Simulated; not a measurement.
Geometry optimisation: input, command and trajectory.

```yaml
crystal:
  lattice:
    - [-4.1788797173, 4.1788797173, 4.1788797173]
    - [4.1788797173, -4.1788797173, 4.1788797173]
    - [4.1788797173, 4.1788797173, -4.1788797173]
  atoms:
    - { symbol: Ti, position: [0.7508200217, 0.7551330934, 0.505062518] }
    - { symbol: Ti, position: [0.2502642687, 0.2468977526, 0.4966621292] }
    - { symbol: Ti, position: [0.2529974598, 0.7476107827, 0.0003648893] }
    - { symbol: Ti, position: [0.7520032579, 0.2524922871, 0.0044244308] }
    - { symbol: Ti, position: [0.7492327238, 0.4995117967, 0.7464337269] }
    - { symbol: Ti, position: [0.2498760402, 0.998876782, 0.7550304659] }
    - { symbol: Ti, position: [0.2472379793, 0.4982469121, 0.2427895443] }
    - { symbol: Ti, position: [0.7445948577, 0.9898906614, 0.2426588581] }
    - { symbol: Ti, position: [0.5000071593, 0.2511175999, 0.2512095447] }
    - { symbol: Ti, position: [0.0002905086, 0.7523116011, 0.2519223363] }
    - { symbol: Ti, position: [0.0033366077, 0.2497218805, 0.7512556249] }
    - { symbol: Al, position: [0.5002254013, 0.749170431, 0.7478375154] }
    - { symbol: Ti, position: [0.5012276271, 0.5055476456, 0.0032749293] }
    - { symbol: Al, position: [0.9994073386, 0.9944650935, 0.9968218129] }
    - { symbol: Al, position: [0.9992221104, 0.5007954128, 0.5041115078] }
    - { symbol: Al, position: [0.4962024674, 0.9971326325, 0.4959697957] }
    - { symbol: C, position: [0.4898938769, 0.4931704634, 0.4970184339] }
    - { symbol: C, position: [0.0027925013, 0.0040298723, 0.5012292826] }
    - { symbol: C, position: [0.9998438412, 0.4962265417, 0.9992371257] }
    - { symbol: C, position: [0.5013988435, 0.0022395297, 0.9979336412] }
  symmetry: { detect: false }
basis:
  ecutwfc: 420
kpoints:
  mp_grid: { grid: [2, 2, 2], shift: [0.5, 0.5, 0.5] }
hamiltonian:
  xc: pbe
scf:
  occupations: { method: gaussian, width: 0.1 }
  lower_state_search: "off"
output:
  forces: true
  stress: true
  eigenvalues: true
relax:
  adjacent_minimum: "off"
  f_tol: 0.04
  max_steps: 50
  cell: { stress_tol: 0.3 }
```

```bash
dft run input.yaml --threads 4 --pin off --max-ram 9216MiB --backend cpu --events-out ev --progress --plain --runs-dir out
```

Level of theory: DFT PBE, scalar-relativistic, plane waves, PAW.

Of 19 frames 10 are shown, positions in Å and forces in eV/Å; the SCF threshold varies from step to step. Steps run on the plane waves of an earlier cell, with a Pulay correction in the pressure. The basis is chosen afresh for the last frame, the zero of the energies, and at times for earlier ones too; energy and pressure can step there, also at an unchanged geometry. Where two frames share a geometry here, they differ by under 2 meV/atom and 0.3 GPa. The mark taken_back stands on steps that the optimiser undid.

```xyz
20
Lattice="-4.1789 4.1789 4.1789 4.1789 -4.1789 4.1789 4.1789 4.1789 -4.1789" Properties=species:S:1:pos:R:3:forces:R:3 pbc="T T T" step=1 free_energy_over_end_meV_per_atom=17.73 pressure_GPa=1.10
Ti    2.1286    2.0926    4.1826   -0.1412   -0.1295   -0.2288
Ti    2.0614    2.0896    0.0021    0.4131   -0.1167   -0.3617
Ti    2.0685   -2.0654    4.1799   -0.2685   -0.1984    0.0257
Ti   -2.0689    2.1059    4.1792   -0.3727   -0.1472    0.0826
Ti    2.0757    4.1628    2.0991    0.4272    0.2779   -0.0836
Ti    6.2852    0.0252    2.0632   -0.2309   -0.5481    0.2256
Ti    2.0635   -0.0343    2.1007    0.4257    0.6387   -0.0433
Ti    2.0391   -0.0110    6.2342   -0.0257    0.1722    0.2426
Ti    0.0097    2.0899    2.0891   -0.2202   -0.0238    0.1696
Ti    4.1954   -2.0899    2.0923   -0.4079    0.1556   -0.0944
Ti    4.1690    2.1098   -2.0819    0.0281   -0.2495   -0.1143
Al    4.1654    2.0848    2.0960    0.0902    0.1882   -0.2756
Ti    0.0317   -0.0044    4.1935   -0.2736    0.2780   -0.2231
Al    4.1449    4.1863    4.1666    0.1829    0.0569    0.0673
Al    0.0238    4.1895    4.1618   -0.1533   -0.1629   -0.0278
Al    4.1659   -0.0207    4.1679    0.1090    0.0289    0.1650
C     2.0907    2.0633    2.0311    0.7255    0.0087    0.9642
C     2.0997    2.0894   -2.0661   -0.0921    0.1886   -0.4088
C     2.0711    6.2802    2.0762    0.3736   -0.5379    0.0711
C     2.0843    6.2562   -2.0656   -0.5890    0.1203   -0.1522
20
Lattice="-4.1406 4.2099 4.2098 4.1391 -4.2068 4.2052 4.1425 4.2088 -4.2067" Properties=species:S:1:pos:R:3:forces:R:3 pbc="T T T" step=3 free_energy_over_end_meV_per_atom=1.07 pressure_GPa=0.06
Ti    2.1229    2.0936    4.2109    0.0668    0.0140   -0.0649
Ti    2.1455    2.0962   -0.0059   -0.0518   -0.0096   -0.0313
Ti    1.9939   -2.1087    4.1951    0.0071   -0.0219    0.0573
Ti   -2.1367    2.0996    4.2117   -0.0336   -0.0254   -0.0805
Ti    2.1450    4.2154    2.1074   -0.0143   -0.0288    0.0097
Ti    6.1584   -0.0009    2.1072   -0.0564    0.0662    0.0148
Ti    2.1163   -0.0078    2.1129    0.0811    0.0840   -0.0153
Ti    1.9806    0.0093    6.3115    0.0713    0.0181    0.0193
Ti   -0.0017    2.0817    2.1329   -0.0350    0.0119    0.0054
Ti    4.1360   -2.1080    2.1063    0.0234    0.0730    0.0024
Ti    4.1396    2.0773   -2.1032   -0.0235    0.0088   -0.0383
Al    4.1367    2.1936    2.0229    0.0060   -0.0150   -0.0347
Ti    0.0029    0.0615    4.1406   -0.0690   -0.0200    0.0332
Al    4.1357    4.2559    4.2698    0.0080   -0.0009   -0.0037
Al   -0.0050    4.1486    4.1669    0.0147    0.0062   -0.0108
Al    4.1432   -0.0519    4.2479   -0.0257   -0.0278    0.0694
C     2.1278    2.0996    2.1026    0.0207   -0.0095    0.0452
C     2.0695    2.1138   -2.1100   -0.0058   -0.0490    0.0050
C     2.0687    6.3179    2.0975    0.0005   -0.0134   -0.0222
C     2.0073    6.3147   -2.1033    0.0157   -0.0611    0.0402
20
Lattice="-4.1429 4.2014 4.2026 4.1429 -4.2107 4.2118 4.1432 4.2109 -4.2119" Properties=species:S:1:pos:R:3:forces:R:3 pbc="T T T" step=5 free_energy_over_end_meV_per_atom=0.76 pressure_GPa=0.07
Ti    2.1690    2.0828    4.2017    0.0017   -0.0040    0.0168
Ti    2.1146    2.0901   -0.0104   -0.0017    0.0581   -0.0178
Ti    2.0218   -2.1202    4.2018    0.0041    0.0572   -0.0180
Ti   -2.1752    2.0837    4.2022   -0.0010   -0.0096    0.0125
Ti    2.1199    4.2080    2.1158   -0.0065    0.0249   -0.0496
Ti    6.1161   -0.0027    2.1066   -0.0089   -0.0186    0.0065
Ti    2.1634   -0.0027    2.1060    0.0120   -0.0174    0.0076
Ti    2.0166   -0.0027    6.3283    0.0094    0.0213   -0.0525
Ti   -0.0033    2.0325    2.1705    0.0028    0.0445   -0.0323
Ti    4.1400   -2.1294    2.0607    0.0008    0.0338   -0.0062
Ti    4.1403    2.1378   -2.0823   -0.0036    0.0023   -0.0283
Al    4.1401    2.2287    1.9665   -0.0021   -0.0261    0.0199
Ti   -0.0026    0.0625    4.1363   -0.0028   -0.1089    0.1061
Al    4.1399    4.2476    4.2642   -0.0013    0.0114    0.0018
Al   -0.0026    4.1377    4.1538   -0.0006   -0.0003   -0.0141
Al    4.1401   -0.0903    4.2903   -0.0015    0.0347   -0.0446
C     2.1372    2.0970    2.1013   -0.0176   -0.0375    0.0355
C     2.0688    2.1132   -2.1178   -0.0021   -0.0169    0.0112
C     2.0688    6.3147    2.0850    0.0011   -0.0169    0.0138
C     1.9998    6.3073   -2.1098    0.0177   -0.0321    0.0317
20
Lattice="-4.1382 4.2038 4.2030 4.1383 -4.2174 4.2167 4.1382 4.2174 -4.2166" Properties=species:S:1:pos:R:3:forces:R:3 pbc="T T T" step=7 free_energy_over_end_meV_per_atom=0.52 pressure_GPa=-0.01
Ti    2.1580    2.0846    4.2056   -0.0003    0.0015   -0.0025
Ti    2.1173    2.1000   -0.0105    0.0005    0.0066   -0.0042
Ti    2.0150   -2.1174    4.2062   -0.0043    0.0048   -0.0059
Ti   -2.1634    2.0845    4.2055   -0.0051    0.0010   -0.0018
Ti    2.1222    4.2108    2.1075    0.0050    0.0082    0.0002
Ti    6.1173   -0.0063    2.1079    0.0030    0.0002   -0.0038
Ti    2.1525   -0.0061    2.1076    0.0023    0.0021   -0.0039
Ti    2.0098   -0.0066    6.3243   -0.0018    0.0031   -0.0002
Ti   -0.0031    2.0435    2.1632    0.0010   -0.0001   -0.0004
Ti    4.1352   -2.1217    2.0689   -0.0018    0.0018   -0.0121
Ti    4.1350    2.1352   -2.0949    0.0017    0.0066   -0.0054
Al    4.1352    2.2119    1.9824    0.0009    0.0080   -0.0043
Ti   -0.0025    0.0452    4.1535   -0.0034   -0.0094    0.0109
Al    4.1352    4.2532    4.2611   -0.0003   -0.0043    0.0027
Al   -0.0031    4.1446    4.1510    0.0007   -0.0028    0.0044
Al    4.1351   -0.0820    4.2806    0.0004   -0.0026    0.0034
C     2.1302    2.0943    2.1057   -0.0112   -0.0053    0.0018
C     2.0659    2.1138   -2.1180    0.0002   -0.0058    0.0093
C     2.0660    6.3180    2.0849    0.0018   -0.0115    0.0107
C     2.0019    6.3112   -2.1109    0.0107   -0.0023    0.0012
20
Lattice="-4.1380 4.2041 4.2029 4.1380 -4.2176 4.2165 4.1380 4.2177 -4.2165" Properties=species:S:1:pos:R:3:forces:R:3 pbc="T T T" step=9 free_energy_over_end_meV_per_atom=0.51 pressure_GPa=0.00
Ti    2.1613    2.0824    4.2057   -0.0021   -0.0034    0.0008
Ti    2.1156    2.1040   -0.0103   -0.0019    0.0025    0.0013
Ti    2.0165   -2.1138    4.2062   -0.0017    0.0026    0.0020
Ti   -2.1672    2.0824    4.2057   -0.0015   -0.0035    0.0004
Ti    2.1211    4.2111    2.1096    0.0017   -0.0003    0.0043
Ti    6.1149   -0.0066    2.1041    0.0020   -0.0003   -0.0026
Ti    2.1546   -0.0067    2.1042    0.0007    0.0009   -0.0022
Ti    2.0103   -0.0067    6.3260    0.0023    0.0012    0.0036
Ti   -0.0031    2.0408    2.1677   -0.0002    0.0013    0.0022
Ti    4.1348   -2.1217    2.0596    0.0006    0.0013   -0.0014
Ti    4.1349    2.1412   -2.0944   -0.0006   -0.0040    0.0004
Al    4.1348    2.2156    1.9796    0.0004   -0.0021   -0.0008
Ti   -0.0033    0.0427    4.1561    0.0014    0.0010   -0.0003
Al    4.1351    4.2541    4.2611   -0.0014   -0.0006    0.0007
Al   -0.0031    4.1453    4.1502    0.0003   -0.0004    0.0014
Al    4.1349   -0.0845    4.2828   -0.0001    0.0001   -0.0012
C     2.1289    2.0930    2.1065    0.0015    0.0017   -0.0014
C     2.0658    2.1128   -2.1169   -0.0006    0.0006   -0.0027
C     2.0660    6.3170    2.0860    0.0009    0.0003   -0.0019
C     2.0029    6.3107   -2.1099   -0.0015    0.0011   -0.0028
20
Lattice="-4.1545 4.2088 4.1931 4.1469 -4.2199 4.1966 4.1570 4.2224 -4.2042" Properties=species:S:1:pos:R:3:forces:R:3 pbc="T T T" step=11 free_energy_over_end_meV_per_atom=4.58 pressure_GPa=-0.29 taken_back
Ti    2.2206    1.9156    4.2019   -0.2885    0.1078   -0.1018
Ti    2.0960    2.2723   -0.0032    0.0139   -0.0189    0.0231
Ti    2.0517   -1.9372    4.1981   -0.1223   -0.0702   -0.0087
Ti   -2.2176    1.9318    4.2121    0.0790    0.0072   -0.2240
Ti    2.1759    4.2084    2.2606    0.0951   -0.1161   -0.1115
Ti    6.2061   -0.0099    1.9157    0.0158    0.1812    0.3197
Ti    2.0816   -0.0307    1.9095    0.0725    0.1615    0.3335
Ti    1.9347    0.0084    6.4700    0.1322   -0.0705   -0.1352
Ti   -0.0111    2.1382    2.2295    0.0963   -0.0418   -0.1097
Ti    4.1486   -2.0537    1.9560    0.0203   -0.2499    0.0210
Ti    4.1543    2.0173   -2.0716    0.0084    0.0088    0.1836
Al    4.1483    2.1991    1.9519   -0.0507   -0.1194   -0.0358
Ti    0.0041    0.0799    4.0979   -0.0590   -0.1947    0.1743
Al    4.1337    4.2651    4.2702    0.0288   -0.0161   -0.0555
Al    0.0025    4.1727    4.1462   -0.0359    0.1135    0.0575
Al    4.1467   -0.0916    4.2397    0.0366   -0.0202    0.0273
C     2.1216    2.0824    2.0954    0.1895    0.0191    0.0239
C     2.0755    2.1004   -2.0910    0.0048    0.1386   -0.2443
C     2.0829    6.2786    2.0992   -0.0573    0.3429   -0.1953
C     2.0228    6.3361   -2.1022   -0.1794   -0.1627    0.0577
20
Lattice="-4.1437 4.2163 4.2009 4.1427 -4.2161 4.1997 4.1403 4.2127 -4.2007" Properties=species:S:1:pos:R:3:forces:R:3 pbc="T T T" step=13 free_energy_over_end_meV_per_atom=0.60 pressure_GPa=0.02 taken_back
Ti    2.1672    1.9868    4.1982    0.0824    0.0231    0.0046
Ti    2.0924    2.2097   -0.0059    0.0918    0.0111    0.0084
Ti    2.0287   -1.9996    4.1932    0.0588   -0.0463   -0.0140
Ti   -2.1951    1.9886    4.1975    0.1041    0.0134    0.0108
Ti    2.1625    4.2205    2.2139   -0.0280   -0.0240   -0.0034
Ti    6.1779   -0.0063    2.0050   -0.0140    0.0260   -0.0522
Ti    2.1054   -0.0043    2.0008   -0.0579   -0.0219    0.0406
Ti    1.9793    0.0082    6.4151   -0.0658   -0.0535   -0.0750
Ti   -0.0050    2.1098    2.2016   -0.0013   -0.0363    0.0490
Ti    4.1390   -2.0851    2.0067   -0.0145   -0.0376   -0.0293
Ti    4.1368    2.0426   -2.0711    0.0078    0.0818   -0.0012
Al    4.1376    2.1754    1.9690   -0.0189   -0.0186    0.0174
Ti   -0.0031    0.0426    4.1531   -0.0178    0.1299   -0.1215
Al    4.1619    4.2674    4.2588   -0.1814   -0.0101    0.0615
Al   -0.0176    4.1897    4.1508    0.0825   -0.0522    0.0826
Al    4.1424   -0.0838    4.2758   -0.0480    0.0189   -0.0936
C     2.1262    2.1004    2.0992    0.0181   -0.0327    0.0499
C     2.0646    2.1060   -2.1132    0.0067    0.0320   -0.0047
C     2.0673    6.3168    2.0857   -0.0018    0.0497    0.0181
C     2.0048    6.3169   -2.1021   -0.0028   -0.0526    0.0522
20
Lattice="-4.1411 4.2101 4.2008 4.1407 -4.2176 4.2078 4.1397 4.2161 -4.2082" Properties=species:S:1:pos:R:3:forces:R:3 pbc="T T T" step=15 free_energy_over_end_meV_per_atom=0.17 pressure_GPa=0.01
Ti    2.1698    2.0222    4.2011    0.0320   -0.0035    0.0019
Ti    2.1039    2.1703   -0.0078    0.0220    0.0168    0.0134
Ti    2.0261   -2.0441    4.1996    0.0201    0.0004    0.0102
Ti   -2.1833    2.0238    4.2010    0.0254   -0.0078    0.0040
Ti    2.1452    4.2163    2.1729   -0.0119   -0.0116    0.0136
Ti    6.1517   -0.0066    2.0414   -0.0039    0.0132   -0.0255
Ti    2.1248   -0.0059    2.0402   -0.0259   -0.0112   -0.0126
Ti    1.9906    0.0003    6.3809   -0.0245   -0.0127    0.0095
Ti   -0.0036    2.0821    2.1904   -0.0010    0.0009    0.0246
Ti    4.1376   -2.1008    2.0244   -0.0040   -0.0148   -0.0134
Ti    4.1368    2.0855   -2.0801    0.0044    0.0059    0.0084
Al    4.1371    2.1922    1.9721   -0.0098   -0.0080    0.0013
Ti   -0.0034    0.0443    4.1522   -0.0028    0.0433   -0.0423
Al    4.1392    4.2609    4.2641   -0.0216   -0.0029    0.0082
Al   -0.0053    4.1664    4.1549    0.0111   -0.0083    0.0037
Al    4.1370   -0.0840    4.2713   -0.0027    0.0024   -0.0199
C     2.1278    2.0964    2.1024    0.0117   -0.0084    0.0124
C     2.0658    2.1090   -2.1150   -0.0043    0.0015   -0.0084
C     2.0679    6.3163    2.0850   -0.0046    0.0216   -0.0089
C     2.0051    6.3146   -2.1061   -0.0097   -0.0166    0.0197
20
Lattice="-4.1423 4.2047 4.1988 4.1422 -4.2139 4.2079 4.1433 4.2148 -4.2081" Properties=species:S:1:pos:R:3:forces:R:3 pbc="T T T" step=17 free_energy_over_end_meV_per_atom=0.16 pressure_GPa=0.04
Ti    2.1783    1.9960    4.2011    0.0000   -0.0038   -0.0123
Ti    2.1128    2.1998   -0.0073   -0.0407    0.0052    0.0002
Ti    2.0252   -2.0160    4.2001    0.0279    0.0131    0.0112
Ti   -2.1836    1.9946    4.1996   -0.0081   -0.0004    0.0104
Ti    2.1614    4.2128    2.1971   -0.0013   -0.0088    0.0019
Ti    6.1779   -0.0043    2.0159    0.0021   -0.0380    0.0045
Ti    2.1013   -0.0056    2.0176    0.0017   -0.0109   -0.0035
Ti    1.9743   -0.0010    6.4051    0.0111   -0.0278    0.0002
Ti   -0.0032    2.1126    2.2001    0.0047   -0.0111   -0.0001
Ti    4.1392   -2.0956    2.0113    0.0011    0.0276    0.0309
Ti    4.1404    2.0538   -2.0739   -0.0141   -0.0193   -0.0089
Al    4.1391    2.1552    1.9790    0.0112    0.0679   -0.0269
Ti   -0.0031    0.0618    4.1347   -0.0001   -0.0872    0.0395
Al    4.1397    4.2584    4.2632    0.0033    0.0135    0.0226
Al   -0.0030    4.1732    4.1644   -0.0004   -0.0288   -0.0243
Al    4.1400   -0.0851    4.2589   -0.0033    0.0030   -0.0056
C     2.1322    2.0958    2.1005   -0.0231    0.0189   -0.0040
C     2.0674    2.1047   -2.1149   -0.0072    0.0381   -0.0061
C     2.0696    6.3110    2.0829    0.0197    0.0148   -0.0049
C     2.0048    6.3097   -2.1071    0.0156    0.0339   -0.0249
20
Lattice="-4.1419 4.2084 4.2002 4.1419 -4.2144 4.2062 4.1419 4.2143 -4.2062" Properties=species:S:1:pos:R:3:forces:R:3 pbc="T T T" step=19 free_energy_over_end_meV_per_atom=0.00 pressure_GPa=0.03
Ti    2.1772    2.0031    4.2010    0.0044   -0.0006   -0.0016
Ti    2.1055    2.1930   -0.0069   -0.0048   -0.0006    0.0074
Ti    2.0303   -2.0210    4.1991    0.0023   -0.0032    0.0108
Ti   -2.1837    2.0036    4.2006   -0.0053   -0.0032    0.0052
Ti    2.1551    4.2154    2.1927    0.0063   -0.0090    0.0086
Ti    6.1690   -0.0046    2.0217   -0.0024   -0.0114   -0.0043
Ti    2.1085   -0.0050    2.0218    0.0043   -0.0080   -0.0045
Ti    1.9799    0.0015    6.3990   -0.0020   -0.0127    0.0077
Ti   -0.0033    2.1014    2.2005    0.0022    0.0013    0.0008
Ti    4.1388   -2.0958    2.0136    0.0011    0.0040    0.0010
Ti    4.1390    2.0629   -2.0738   -0.0034   -0.0052   -0.0009
Al    4.1387    2.1735    1.9741    0.0007    0.0203   -0.0127
Ti   -0.0031    0.0516    4.1427   -0.0003    0.0037   -0.0059
Al    4.1390    4.2633    4.2693   -0.0029   -0.0064   -0.0118
Al   -0.0032    4.1689    4.1590    0.0005    0.0050    0.0086
Al    4.1386   -0.0825    4.2594    0.0014    0.0024    0.0069
C     2.1303    2.0973    2.1014   -0.0050    0.0002    0.0051
C     2.0665    2.1061   -2.1143   -0.0045    0.0124   -0.0097
C     2.0693    6.3141    2.0856    0.0046    0.0104   -0.0086
C     2.0053    6.3120   -2.1046    0.0027    0.0007   -0.0019
```

It took 110 s on 4 threads of Arm Neoverse V2, on a shared host, peak memory 0.89 GiB.

The k mesh is coarse.